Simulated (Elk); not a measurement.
Fe L3-edge absorption of AlFe

```yaml
crystal:
  lattice:
    - [2.91000, 0.00000, 0.00000]
    - [0.00000, 2.91000, 0.00000]
    - [0.00000, 0.00000, 2.91000]
  atoms:
    - { symbol: Al, position: [0.00000, 0.00000, 0.00000] }
    - { symbol: Fe, position: [0.50000, 0.50000, 0.50000] }
```

Atoms are numbered in the order listed.

The cell comes from COD entry 1541193, which wasn't checked; take it as a given geometry.

Runs of this kind can end on a higher state of the open shell or of the magnetic order, so this needn't be the ground state of the method.

Level of theory: DFT, PBE, all-electron APW+lo, Dirac cores, scalar-relativistic bands with second-variational spin-orbit coupling in Elk 11.2.3 with local patches.

The runs use a Γ-centred 11×11×11 k mesh, Fermi–Dirac smearing of 0.272 eV, R·Kmax = 8 on the mean sphere radius, lmax = 10, spin-polarised from start moments Fe2 up, magnetisation along z, ending with a spin moment of 0.40 μB in the cell; Elk's stock basis has no local orbital for empty d or f shells, so empty levels can lie too high; no run of a second program bears this one out, and levels, gaps and moments can depend on Elk's basis and start; second-variational spin–orbit splittings of p shells run somewhat low.

The Fe 2p shell is put among the bands by a local orbital, and Im ε is summed over dipole transitions between independent particles: no core hole and no many-body shifts, Lorentzian width 0.27 eV, then smoothed by a Gaussian of σ = 0.45 eV. The mean is that of the xx, yy and zz components. Energies count from the threshold (the core level to the lowest empty state), 687 eV on the Kohn–Sham scale; measured edges lie higher. Transitions from the deeper spin–orbit partner start 12.4 eV higher and lie outside the range shown. Heights depend on the basis, and the smearing of the occupations adds weight just under the threshold. Peak positions grow less certain, by 1 to 2 eV, past some 12 eV over an onset, and fine ripples come from the finite k mesh.

Q: Where do the distinct peaks (prominence of 5 units or more within the range shown) of the orientation-averaged spectrum lie (height, with the largest as 100)?

A: 1.2 eV (100), 4.2 eV (53).

Q: Tabulate the spectrum, scaled to 100 at the maximum of the mean.

A: 
```json
{"E − threshold (eV)": "-1.4", "mean": "14"}
{"E − threshold (eV)": "-0.5", "mean": "54"}
{"E − threshold (eV)": "0.5", "mean": "85"}
{"E − threshold (eV)": "1.5", "mean": "91"}
{"E − threshold (eV)": "2.5", "mean": "44"}
{"E − threshold (eV)": "3.5", "mean": "44"}
{"E − threshold (eV)": "4.5", "mean": "52"}
{"E − threshold (eV)": "5.5", "mean": "40"}
{"E − threshold (eV)": "6.5", "mean": "36"}
{"E − threshold (eV)": "7.5", "mean": "30"}
{"E − threshold (eV)": "8.5", "mean": "24"}
{"E − threshold (eV)": "9.5", "mean": "22"}
{"E − threshold (eV)": "10.5", "mean": "21"}
```

The Elk run behind this (2 atoms in its input) needed 45 min (wall time) on one thread (processor not recorded).
